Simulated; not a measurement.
# Mg3H2S2O10: gradients and densities at the nuclei, part 2 of 2

What field gradients would nuclear probes meet in Mg3H2S2O10? The gradients are computed first, then checked by further runs. The cell is a computed entry of the Materials Project. Planned: a single point, then r2SCAN.

DFT, PBE, plane-wave PAW, default files, scalar-relativistic, as far as a step names no other. Earlier steps stand in the parts before.

## Step 3: Functional r2SCAN

Contents of input.yaml:

```yaml
crystal:
  lattice:
    - [6.9602110307, -2.783339, 0.0]
    - [6.9602110307, 2.783339, 0.0]
    - [-1.8938003778, 0.0, 4.8029606865]
  atoms:
    - { symbol: Mg, position: [0.5, 0.5, 0.0] }
    - { symbol: Mg, position: [0.5, 0.0, 0.5] }
    - { symbol: Mg, position: [0.0, 0.5, 0.5] }
    - { symbol: H, position: [0.396578, 0.396578, 0.480628] }
    - { symbol: H, position: [0.603422, 0.603422, 0.519372] }
    - { symbol: S, position: [0.122916, 0.122916, 0.880165] }
    - { symbol: S, position: [0.877084, 0.877084, 0.119835] }
    - { symbol: O, position: [0.36811, 0.36811, 0.627495] }
    - { symbol: O, position: [0.63189, 0.63189, 0.372505] }
    - { symbol: O, position: [0.193494, 0.193494, 0.18222] }
    - { symbol: O, position: [0.716518, 0.160366, 0.178957] }
    - { symbol: O, position: [0.160366, 0.716518, 0.178957] }
    - { symbol: O, position: [0.189949, 0.189949, 0.709548] }
    - { symbol: O, position: [0.806506, 0.806506, 0.81778] }
    - { symbol: O, position: [0.283482, 0.839634, 0.821043] }
    - { symbol: O, position: [0.839634, 0.283482, 0.821043] }
    - { symbol: O, position: [0.810051, 0.810051, 0.290452] }
kpoints:
  mp_grid: { grid: [4, 4, 4] }
scf:
  occupations: { method: fermi_dirac, width: 0.02 }
hamiltonian:
  xc: r2scan
  pseudopotentials: { kind: paw }
output:
  forces: true
  stress: true
  populations: true
  efg:
    quadrupole_moments_barn: { Mg: 0.1994, H: 0.00285783, S: -0.0694, O: -0.02558 }
    contact_densities: true
```

Run with:

```console
> dft run input.yaml --threads 1 --pin off --max-ram 2560MiB --backend cpu --events-out ev --progress --plain --runs-dir out
```

The log of the run:

```text
Warning: RAYON_NUM_THREADS=1 ignored (pool sized by the plan → 1); use --threads N
Engine: dft, aarch64-unknown-linux-gnu
Pseudopotentials: kind: paw
Pseudopotential: Mg, paw, valence charge 10, recommended cutoff 500 eV (meta_gga), Mg.paw
Pseudopotential: H, paw, valence charge 1, recommended cutoff 500 eV (meta_gga), H.paw
Pseudopotential: S, paw, valence charge 6, recommended cutoff 500 eV (meta_gga), S.paw
Pseudopotential: O, paw, valence charge 6, recommended cutoff 500 eV (meta_gga), O.paw
Functional definition: r2SCAN
  parameter k0 = 0.174
  parameter k1 = 0.065
  parameter a1 = 4.9479
  exchange = r2scan_x(k0 = k0, k1 = k1, a1 = a1)
  correlation = r2scan_c
Crystal: 17 atoms, lattice volume = 186.092 Å³
Basis set: ecut = 500 eV, 4735 PW (Γ), exchange–correlation on 240×240×160 points (64 copies of the dense FFT grid, shifted against one another)
Bands: 69, of which v1, the nominal top of the filled ones, is band 52 counted from 1 (51 counted from 0)
Symmetry: 4 space group operations
Space group: C2/m (ITA 12), of the structure as read, at distance tolerance 5.7e-5 Å
k-points: 24 of 64
Non-local potential: Mg, projectors of the file, l = 0: 3, l = 1: 2, l = 2: 1
Non-local potential: H, projectors of the file, l = 0: 2, l = 1: 1
Non-local potential: S, projectors of the file, l = 0: 2, l = 1: 2, l = 2: 2
Non-local potential: O, projectors of the file, l = 0: 2, l = 1: 2, l = 2: 1
PAW form: soft (Blöchl's): semilocal exchange-correlation on the pseudo side does not see the compensation charge
PAW frozen core: Mg, regenerated for the run's functional (the file was generated under x = pbe(κ = 0.804, μ = 0.2195149727645171), c = pbe(β = 0.06672455060314922))
PAW frozen core: S, regenerated for the run's functional (the file was generated under x = pbe(κ = 0.804, μ = 0.2195149727645171), c = pbe(β = 0.06672455060314922))
PAW frozen core: O, regenerated for the run's functional (the file was generated under x = pbe(κ = 0.804, μ = 0.2195149727645171), c = pbe(β = 0.06672455060314922))
PAW one-centre angular grid: Mg, 302 points (default); XC on 224 Gauss nodes
PAW one-centre angular grid: H, 302 points (default); XC on 160 Gauss nodes
PAW one-centre angular grid: S, 302 points (default); XC on 160 Gauss nodes
PAW one-centre angular grid: O, 302 points (default); XC on 160 Gauss nodes
Initial density: superposition of atomic densities (neutral atoms: chi_scale 0, normalization atom), corrected by the library's trained network
Initial wavefunctions: pseudopotential atomic-orbital guess
Functional: x = r2scan, c = r2scan; τ floored in thin density (d = 2e-4 eV/Å³)
SCF iter   1: F=—  HF=-13317.373838 eV  |F-HF|=—  |Δ(HF+E_count)|=         —  Δρ=9.21e-3  dr2=1.58e-1  dr2_τ=1.34e0  ethr=1.77e-3  ⟨swp⟩=6.0  Hψ=7441  notcnv=0  defer=53
preconditioner: auto → Resta (q_TF=auto, 2.476 Å⁻¹)  ε∞=2.8  [insulator: Δε(μ)=6.339 eV  Ē_g=18.318 eV  σ=0.020 eV  W_gap=1.00  n_scr=40 (ndim 8)  ℏωp=24.3 eV  f_vac=0.108  D(μ)=0.00/eV (n_scr^D=0)  ε∞_Penn≈2.8]
SCF iter   2: F=—  HF=-13317.577976 eV  |F-HF|=—  |Δ(HF+E_count)|=   2.04e-1  Δρ=4.60e-3  dr2=1.68e-2  dr2_τ=4.38e-3  ethr=1.52e-4  ⟨swp⟩=3.0  Hψ=3176  notcnv=0  defer=260
SCF iter   3: F=—  HF=-13317.575032 eV  |F-HF|=—  |Δ(HF+E_count)|=   2.94e-3  Δρ=1.46e-3  dr2=2.27e-3  dr2_τ=2.86e-4  ethr=1.62e-5  ⟨swp⟩=2.0  Hψ=2492  notcnv=0  defer=260
SCF iter   4: F=—  HF=-13317.575237 eV  |F-HF|=—  |Δ(HF+E_count)|=   2.05e-4  Δρ=4.09e-4  dr2=1.92e-4  dr2_τ=3.79e-5  ethr=2.19e-6  ⟨swp⟩=2.0  Hψ=2300  notcnv=0  defer=260
SCF iter   5: F=—  HF=-13317.575233 eV  |F-HF|=—  |Δ(HF+E_count)|=   4.58e-6  Δρ=1.28e-4  dr2=2.31e-5  dr2_τ=4.40e-6  ethr=1.84e-7  ⟨swp⟩=2.0  Hψ=2319  notcnv=0  defer=260
SCF iter   6: F=—  HF=-13317.575309 eV  |F-HF|=—  |Δ(HF+E_count)|=   7.67e-5  Δρ=3.79e-5  dr2=2.10e-6  dr2_τ=3.04e-7  ethr=2.22e-8  ⟨swp⟩=2.0  Hψ=2242  notcnv=0  defer=260
SCF iter   7: F=—  HF=-13317.575310 eV  |F-HF|=—  |Δ(HF+E_count)|=   7.77e-7  Δρ=1.06e-5  dr2=1.38e-7  dr2_τ=1.45e-8  ethr=2.02e-9  ⟨swp⟩=2.2  Hψ=2619  notcnv=0  defer=260
SCF iter   8: F=-13317.575310 eV  HF=-13317.575310 eV  |F-HF|=2.91e-9  |Δ(HF+E_count)|=   5.25e-8  Δρ=2.46e-6  dr2=9.02e-9  dr2_τ=1.13e-9  ethr=9.62e-11  ⟨swp⟩=12.6  Hψ=8263  notcnv=0
SCF 1 converged in 8 iterations: F = -13317.575310 eV  dr2 = 9.02e-9
SCF converged after 8 iterations
Free energy (F): -13317.575310 eV
Harris-Foulkes:  -13317.575310 eV  (|F-HF|=2.91e-9)
Internal energy: -13317.575310 eV  (E = F + TS)
E sigma→0 (E₀):  -13317.575310 eV
Fermi energy:    6.019684 eV
--- Per-component energies (eV) ---
  E_band       = -1473.299282
  E_kinetic    = 2273.022883
  E_local      = -9763.371823  (includes V_loc(G=0)·N_el)
  E_nonlocal   = 816.080139
  E_hartree    = 3517.345619
  E_xc         = -1021.656525
  E_vxc        = -1404.070327  (∫ρ·V_xc dr)
  E_paw        = -3715.950854  (= ΣΔE_a)
  E_vpaw       = -521.199392  (= ΣTr[D̂ρ^β])
  E_aug_tail   = 0.009325  (compensation charges beyond the density's cutoff)
  E_vtau       = 91.536029  (kinetic-family band-sum trace: ∫τ·v_τ [+ j·A + Jᵃ·Aᵃ] dr)
  E_ewald      = -5422.436506
  E_core_change = -0.617567  (= ΣΔE_core)
  E_smearing   = -0.000000  (= −TS)
  E_closure    = -0.000000  (closes the sum)
  Σ components = -13317.575310   (vs F -13317.575310, Δ=0.00e0)
--- Forces (eV/Å), atoms counted from 1 ---
  atom   1  Mg     0.00000000     0.00000000     0.00000000
  atom   2  Mg     0.00000000     0.00000000     0.00000000
  atom   3  Mg     0.00000000    -0.00000000     0.00000000
  atom   4  H     -0.20323410     0.00000000     0.40150763
  atom   5  H      0.20323410     0.00000000    -0.40150763
  atom   6  S     -0.20235733     0.00000000     0.01209790
  atom   7  S      0.20235733     0.00000000    -0.01209790
  atom   8  O      0.18893304     0.00000000    -0.27684096
  atom   9  O     -0.18893304     0.00000000     0.27684096
  atom  10  O     -0.07037918     0.00000000    -0.36656551
  atom  11  O     -0.24716306    -0.40049830    -0.13532066
  atom  12  O     -0.24716306     0.40049830    -0.13532066
  atom  13  O     -0.19633238     0.00000000     0.08919174
  atom  14  O      0.07037918     0.00000000     0.36656551
  atom  15  O      0.24716306     0.40049830     0.13532066
  atom  16  O      0.24716306    -0.40049830     0.13532066
  atom  17  O      0.19633238     0.00000000    -0.08919174
  max |Σ_I F_I| component: 1.53e-16 eV/Å
--- Stress (GPa, compression-positive) ---
       -3.644446       0.000000      -0.354022
        0.000000      -5.074684       0.000000
       -0.354030       0.000000      -3.208808
  P = ⅓ Tr σ = -3.9760 GPa (-39.760 kbar)
--- PAW observables at the nuclei: V_zz in 10²¹ V/m², potentials from the cell's mean, atoms counted from 1 ---
  atom   1  Mg V_zz =    -1.567495   η = 0.6781   by run symmetry: allowed   C_q = -7.5576 MHz
            electrostatic potential = -1100.730243 V   contact ρ = 7780.637252 e/Å³
  atom   2  Mg V_zz =    -1.851790   η = 0.4176   by run symmetry: allowed   C_q = -8.9284 MHz
            electrostatic potential = -1100.847626 V   contact ρ = 7781.390752 e/Å³
  atom   3  Mg V_zz =    -1.851790   η = 0.4176   by run symmetry: allowed   C_q = -8.9284 MHz
            electrostatic potential = -1100.847626 V   contact ρ = 7781.390752 e/Å³
  atom   4  H  V_zz =    +3.990110   η = 0.0443   by run symmetry: allowed   C_q = +0.2757 MHz
            electrostatic potential = -37.817378 V   contact ρ = 2.953740 e/Å³
  atom   5  H  V_zz =    +3.990110   η = 0.0443   by run symmetry: allowed   C_q = +0.2757 MHz
            electrostatic potential = -37.817378 V   contact ρ = 2.953740 e/Å³
  atom   6  S  V_zz =    -2.251468   η = 0.6561   by run symmetry: allowed   C_q = +3.7782 MHz
            electrostatic potential = -1622.536531 V   contact ρ = 19724.316975 e/Å³
  atom   7  S  V_zz =    -2.251468   η = 0.6561   by run symmetry: allowed   C_q = +3.7782 MHz
            electrostatic potential = -1622.536531 V   contact ρ = 19724.316975 e/Å³
  atom   8  O  V_zz =   +12.302518   η = 0.1636   by run symmetry: allowed   C_q = -7.6094 MHz
            electrostatic potential = -619.849558 V   contact ρ = 2149.577955 e/Å³
  atom   9  O  V_zz =   +12.302518   η = 0.1636   by run symmetry: allowed   C_q = -7.6094 MHz
            electrostatic potential = -619.849558 V   contact ρ = 2149.577955 e/Å³
  atom  10  O  V_zz =   +14.614494   η = 0.1307   by run symmetry: allowed   C_q = -9.0394 MHz
            electrostatic potential = -618.848440 V   contact ρ = 2151.059835 e/Å³
  atom  11  O  V_zz =   +14.428481   η = 0.0200   by run symmetry: allowed   C_q = -8.9243 MHz
            electrostatic potential = -619.207110 V   contact ρ = 2152.296844 e/Å³
  atom  12  O  V_zz =   +14.428481   η = 0.0200   by run symmetry: allowed   C_q = -8.9243 MHz
            electrostatic potential = -619.207110 V   contact ρ = 2152.296844 e/Å³
  atom  13  O  V_zz =   +14.722803   η = 0.1403   by run symmetry: allowed   C_q = -9.1064 MHz
            electrostatic potential = -618.847199 V   contact ρ = 2151.077852 e/Å³
  atom  14  O  V_zz =   +14.614494   η = 0.1307   by run symmetry: allowed   C_q = -9.0394 MHz
            electrostatic potential = -618.848440 V   contact ρ = 2151.059835 e/Å³
  atom  15  O  V_zz =   +14.428481   η = 0.0200   by run symmetry: allowed   C_q = -8.9243 MHz
            electrostatic potential = -619.207110 V   contact ρ = 2152.296844 e/Å³
  atom  16  O  V_zz =   +14.428481   η = 0.0200   by run symmetry: allowed   C_q = -8.9243 MHz
            electrostatic potential = -619.207110 V   contact ρ = 2152.296844 e/Å³
  atom  17  O  V_zz =   +14.722803   η = 0.1403   by run symmetry: allowed   C_q = -9.1064 MHz
            electrostatic potential = -618.847199 V   contact ρ = 2151.077852 e/Å³
--- Band table (eV; the first three rows and the last of 24) ---
  k-point 0: bands = ["-72.1303", "-72.1239", "-72.0985", "-37.3190", "-37.2602", "-37.2558", "-37.2488", "-37.2443", "-37.2070", "-37.1973", "-37.1688", "-37.1553", "-20.9173", "-20.8013", "-16.7199", "-16.7146", "-16.7040", "-16.6464", "-16.5973", "-16.5739", "-15.1135", "-15.0114", "-6.8391", "-6.4602", "-4.1104", "-3.6798", "-3.6350", "-3.4807", "-3.1321", "-3.0731", "-1.4341", "-1.4055", "-0.5145", "-0.4816", "-0.3633", "-0.1526", "0.2098", "0.2145", "0.3044", "0.5259", "0.5315", "1.1205", "1.8702", "1.9077", "2.0698", "2.0822", "2.1476", "2.5650", "2.5911", "2.6403", "2.7498", "2.7620", "9.1626", "11.6887", "11.7936", "12.1440", "12.1735", "12.3068", "12.5605", "12.7661", "13.0993", "13.5011", "13.8317", "14.3740", "15.0612", "15.4352", "15.7891", "16.0586", "16.4933"]
  k-point 1: bands = ["-72.1303", "-72.1239", "-72.0985", "-37.3189", "-37.2602", "-37.2558", "-37.2488", "-37.2443", "-37.2070", "-37.1972", "-37.1688", "-37.1555", "-20.8898", "-20.8012", "-16.8500", "-16.7209", "-16.6895", "-16.6454", "-16.6114", "-16.5418", "-15.0783", "-15.0212", "-6.6083", "-6.2930", "-4.2375", "-3.8848", "-3.4893", "-3.4690", "-3.1119", "-3.0539", "-1.4294", "-1.4047", "-0.7595", "-0.3220", "-0.2163", "-0.1594", "-0.0321", "0.2406", "0.4051", "0.4726", "0.6914", "0.9251", "1.7771", "1.8083", "1.8728", "2.1329", "2.1671", "2.4314", "2.4999", "2.5470", "2.6975", "2.7578", "9.8388", "11.6115", "11.7981", "12.1441", "12.7799", "12.8231", "12.8592", "12.9281", "13.3415", "13.5827", "13.6813", "14.2984", "14.7789", "15.4850", "15.6515", "16.3239", "16.5668"]
  k-point 2: bands = ["-72.1303", "-72.1239", "-72.0985", "-37.3189", "-37.2602", "-37.2558", "-37.2488", "-37.2443", "-37.2070", "-37.1971", "-37.1688", "-37.1556", "-20.8590", "-20.8037", "-16.9410", "-16.7691", "-16.6640", "-16.6363", "-16.6077", "-16.5410", "-15.0438", "-15.0329", "-6.3518", "-6.1055", "-4.3997", "-4.0148", "-3.4364", "-3.4190", "-3.0826", "-3.0391", "-1.4125", "-1.4075", "-0.9147", "-0.3246", "-0.1885", "-0.1770", "-0.0493", "0.2117", "0.3878", "0.5507", "0.7756", "0.8387", "1.4038", "1.6627", "1.9444", "2.1252", "2.1618", "2.2214", "2.4176", "2.5217", "2.7593", "2.7865", "11.0854", "11.1062", "11.6733", "12.3190", "12.5932", "12.8756", "13.2412", "13.6066", "13.6203", "13.6744", "13.9450", "14.3668", "15.1351", "15.6715", "15.7807", "15.7949", "15.8701"]
  k-point 23: bands = ["-72.1303", "-72.1239", "-72.0985", "-37.3189", "-37.2602", "-37.2558", "-37.2488", "-37.2443", "-37.2070", "-37.1973", "-37.1688", "-37.1553", "-20.8438", "-20.8194", "-16.9413", "-16.7676", "-16.6676", "-16.6327", "-16.5749", "-16.5713", "-15.0552", "-15.0267", "-6.2482", "-6.1999", "-4.4126", "-4.0094", "-3.4852", "-3.3452", "-3.2039", "-2.8989", "-1.4361", "-1.3373", "-0.9272", "-0.3541", "-0.3411", "-0.2846", "0.1053", "0.1496", "0.4257", "0.5603", "0.7019", "0.7146", "1.6377", "1.6967", "2.0079", "2.1217", "2.1818", "2.1852", "2.3476", "2.6091", "2.6852", "2.8403", "10.7238", "11.4916", "11.7547", "12.2281", "12.6003", "12.8007", "13.2063", "13.5678", "13.6583", "13.7452", "13.8939", "14.1896", "15.3505", "15.4345", "15.6379", "15.8088", "16.5707"]
--- Löwdin populations: 17 sites ---
  site symbol       q [e]
     0     Mg      8.3714
     1     Mg      8.3718
     2     Mg      8.3718
     3      H      0.6181
     4      H      0.6181
     5      S      3.4212
     6      S      3.4212
     7      O      7.0877
     8      O      7.0877
     9      O      6.9560
    10      O      6.8568
    11      O      6.8568
    12      O      6.9421
    13      O      6.9560
    14      O      6.8568
    15      O      6.8568
    16      O      6.9421
  spilling = 0.013534 (of n_electrons = 104.000000)
```

Wall time 60 s (1 thread of Arm Neoverse V1, shared host); peak memory 1.2 GiB.

The run ends with gap on the mesh 6.32 eV, largest force 0.490 eV/Å, pressure -4.0 GPa.

Against step 2 (V_zz in 10²¹ V/m²):

```tsv
site	atoms	V_zz, PBE	V_zz, r2SCAN	η, PBE	η, r2SCAN
Mg1	1	-1.56	-1.57	0.71	0.68
Mg2	2, 3	-1.84	-1.85	0.42	0.42
H	4, 5	4.07	3.99	0.04	0.04
S	6, 7	-2.09	-2.25	0.67	0.66
O8	8, 9	11.80	12.30	0.20	0.16
O10	10, 14	14.24	14.61	0.14	0.13
O11	11, 12, 15, …	14.01	14.43	0.02	0.02
O13	13, 17	14.36	14.72	0.15	0.14
```

The sizes of the gradients above 0.15 moved by 2.5 % in the median, 8 % at the site that moves most (small gradients counted from 0.15; S, -2.09 to -2.25). The cutoff follows the datasets, from 420 to 500 eV.

## Step 4: Simulated spectra, from step 2

¹⁷O (I = 5/2, Q = -25.58 mb) at 16.4 T, Larmor frequency 94.7 MHz. Second-order quadrupolar shifts of the central transition; chemical shifts are not computed, so all sites share one zero.

```tsv
site	count	C_Q (MHz)	η	ν_Q (MHz)	δ_QIS (ppm)
O8	2	-7.30	0.20	1.09	-36.1
O10	2	-8.81	0.14	1.32	-52.3
O11	4	-8.66	0.02	1.30	-50.2
O13	2	-8.89	0.15	1.33	-53.2
```

¹⁷O central transition, under fast magic-angle spinning:

(kHz, intensity): (-13.0, 0), (-12.2, 2), (-11.5, 6), (-10.7, 6), (-10.0, 6), (-9.2, 7), (-8.5, 13), (-7.7, 51), (-7.0, 70), (-6.2, 50), (-5.5, 57), (-4.7, 64), (-4.0, 60), (-3.2, 67), (-2.5, 94), (-1.7, 100), (-1.0, 17), (-0.2, 0)

## Step 5: Outcome

What follows sums up all 2 parts.

| quantity | value |
| --- | --- |
| state (step 2) | gap on the mesh 5.63 eV, largest force 0.326 eV/Å, pressure 1.4 GPa |
| V_zz by site, step 2 (10²¹ V/m²) | Mg1 -1.56, Mg2 -1.84, H 4.07, S -2.09, O8 11.80, O10 14.24, O11 14.01, O13 14.36 |
| largest C_Q in size, step 2 | 8.89 MHz, ¹⁷O at O13 |
| step 3 (functional r2SCAN) against step 2 | 2.5 % in the median, 8 % at the site that moves most (small gradients counted from 0.15; S, -2.09 to -2.25) |

**Reading.** Site O13 (1 S at 1.50 Å, 2 Mg at 2.11 Å) carries the largest gradient. The atoms are not relaxed at this level (largest force 0.33 eV/Å). Going from PBE to r2SCAN moves the gradients by up to 8 % at the worst site (2.5 % in the median). At 16.4 T the ¹⁷O line of the largest coupling listed spans about 11 kHz under magic-angle spinning and 29 kHz static, from the quadrupolar part alone (no shift anisotropy).

The gaps are Kohn-Sham values of a semilocal functional, not quasiparticle or optical gaps. Such gaps usually fall short of the measured ones.
